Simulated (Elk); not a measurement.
## Energy loss in LaBi (Fm-3m) at finite momentum

```
La Bi
1.0
     0.00000    3.28250    3.28250
     3.28250    0.00000    3.28250
     3.28250    3.28250    0.00000
La Bi
1 1
Direct
  0.00000 0.00000 0.00000
  0.50000 0.50000 0.50000
```

Conventional cell: a = 6.565 Å, b = 6.565 Å, c = 6.565 Å, α = 90.00°, β = 90.00°, γ = 90.00°. Around La (atom 1) lie 6 Bi at 3.28 Å. Around Bi (atom 2) lie 6 La at 3.28 Å.

Computed, not measured; unless marked otherwise by LDA, all-electron APW+lo in Elk 11.2.3 with local patches, scalar-relativistic. k mesh 6×6×6, line width of 0.136 eV, RKmax 7.5. Cell and positions are as listed in the database, not relaxed.

Random-phase approximation with local fields up to 1.8 bohr⁻¹ and an energy cutoff (emaxrf) of 41 eV, q along [111], window to 30 eV, curves smoothed by a further Gaussian of 0.3 eV.

Where does the highest loss peak inside the window lie at each momentum transfer?

```csv
q (Å⁻¹),peak (eV),height
0.276,14.02,1.67
0.553,14.90,1.29
0.829,15.26,1.02
```

The highest peak can change from one feature to another as q grows.

Tabulate −Im 1/ε(q, E).

```csv
E (eV),q = 0.28,q = 0.55,q = 0.83
0.8,0.026,0.004,0.003
1.4,0.033,0.018,0.010
2.0,0.052,0.040,0.031
2.6,0.063,0.062,0.053
3.2,0.074,0.090,0.087
3.8,0.076,0.091,0.119
4.4,0.086,0.085,0.122
5.0,0.108,0.094,0.109
5.6,0.121,0.108,0.110
6.2,0.110,0.124,0.149
6.8,0.136,0.168,0.192
7.4,0.181,0.249,0.250
8.0,0.283,0.354,0.326
8.6,0.391,0.366,0.300
9.2,0.606,0.526,0.350
9.8,0.798,0.534,0.405
10.4,0.780,0.616,0.510
11.0,0.948,0.861,0.675
11.6,1.380,1.133,0.683
12.2,1.571,1.107,0.769
12.8,1.385,1.104,0.604
13.4,1.459,1.119,0.716
14.0,1.674,1.210,0.792
14.6,1.535,1.254,0.812
15.2,1.186,1.245,1.018
15.8,0.820,0.991,0.932
16.4,0.566,0.802,0.965
17.0,0.546,0.702,0.926
17.6,0.525,0.608,0.752
18.2,0.481,0.512,0.577
18.8,0.373,0.457,0.542
19.4,0.410,0.524,0.686
20.0,0.377,0.490,0.626
20.6,0.378,0.401,0.394
21.2,0.390,0.373,0.375
21.8,0.549,0.475,0.427
22.4,0.646,0.528,0.443
23.0,0.823,0.703,0.608
23.6,0.691,0.691,0.681
24.2,0.624,0.701,0.728
24.8,0.518,0.573,0.631
25.4,0.542,0.566,0.623
26.0,0.625,0.677,0.725
26.6,0.706,0.762,0.776
27.2,0.646,0.756,0.808
27.8,0.517,0.580,0.632
28.4,0.483,0.535,0.599
29.0,0.551,0.606,0.645
29.6,0.501,0.518,0.549
```

Keep in mind: coarse k mesh; no spin-orbit coupling on heavy atoms; an audit marked the listed cell as up to 0.3 per cent off later refinements; this read-out of Elk was held against a second program or published values on a few crystals only; spectra summed at the mesh points alone; local fields cut at few waves; the k mesh is coarse, so small wiggles aren't features, and a higher peak can lie above the window.

Timing: 3 timed runs behind this (inputs of 2 atoms) needed 7.5 min of wall time each, on one thread of Arm Neoverse V1. Launch command: `OMP_NUM_THREADS=1 elk`. The hosts were shared with other jobs, which can slow a run.
